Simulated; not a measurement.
The calculation used DFT PBE, scalar-relativistic, plane waves, PAW. All cells share a 420 eV cutoff and Γ-centred k meshes spaced at most about 0.3 Å⁻¹ (about 0.25 or finer for metals, 2π included). Collinear spin in cells that started with moments and kept them past the coarse steps, no spin elsewhere.

Temperature and zero-point effects are left out. Lower structures may exist.

Question: Which of these relaxed structures of CrWN2 is the lowest in energy?
A. Space group P4/mmm (No. 123), tetragonal, a = 3.031 Å, c = 4.213 Å. Cr has 6 N at 2.11–2.14 Å and 8 W at 3.01 Å; W is surrounded by 6 N at 2.11–2.14 Å and 8 Cr at 3.01 Å; around N on its first site lie 2 Cr at 2.11 Å and 4 W at 2.14 Å; N on its second site has 2 W at 2.11 Å and 4 Cr at 2.14 Å.
B. Space group R3m (No. 160), trigonal, a = 2.900 Å, c = 15.843 Å. Around Cr lie 6 N at 2.10–2.13 Å, 1 W at 2.63 Å, 6 Cr at 2.90 Å and 3 W at 3.13 Å; around W lie 6 N at 2.14–2.16 Å, 1 Cr at 2.63 Å, 6 W at 2.90 Å and 3 Cr at 3.13 Å; around N on its first site lie 3 Cr at 2.13 Å and 3 W at 2.14 Å; around N on its second site lie 3 Cr at 2.10 Å and 3 W at 2.16 Å.
C. Space group P-3m1 (No. 164), trigonal, a = 2.802 Å, c = 5.437 Å. Around Cr lie 6 N at 2.06 Å and 2 W at 2.72 Å; around W lie 6 N at 2.17 Å, 2 Cr at 2.72 Å and 6 W at 2.80 Å; N has 3 Cr at 2.06 Å and 3 W at 2.17 Å.
D. Space group I4/mmm (No. 139), tetragonal, a = 3.999 Å, c = 5.885 Å. Cr has 4 N at 2.00 Å and 6 W at 2.83–2.94 Å; around W lie 4 N at 2.00 Å and 6 Cr at 2.83–2.94 Å; N is surrounded by 2 Cr at 2.00 Å and 2 W at 2.00 Å.

Answer: C. It has space group P-3m1 (No. 164); the next, B, with space group R3m (No. 160), lies 32 meV/atom higher. Largest moments: C 0.0 μB, B 2.0 μB, A 2.2 μB, D 1.8 μB. Counting N atoms around Cr and W (those within 1.25 times the shortest such distance or 1.15 times the sum of covalent radii, 1.27 where that leaves under three), the lowest and the next both have Cr 6, W 6.

Spin–orbit coupling, which can matter for W, is left out. Another magnetic order may lie lower. The R3m cell at 9.6 Å³/atom was relaxed from a Materials Project cell. Cells relaxed within their symmetry can be saddle points. Some structure types and database cells were kept out of the candidates from the start, so a known form may be missing.

Time and hardware: 4 of the runs behind this (PBE cell relaxation; inputs of 4 atoms) took 3.3 to 28 min of wall time each, on one thread of Arm Neoverse V2. Launch command: `dft run input.yaml --threads 1 --pin off --max-ram 2560MiB --backend cpu --events-out ev --progress --plain --runs-dir out`. The hosts were shared, and the program was a development build.
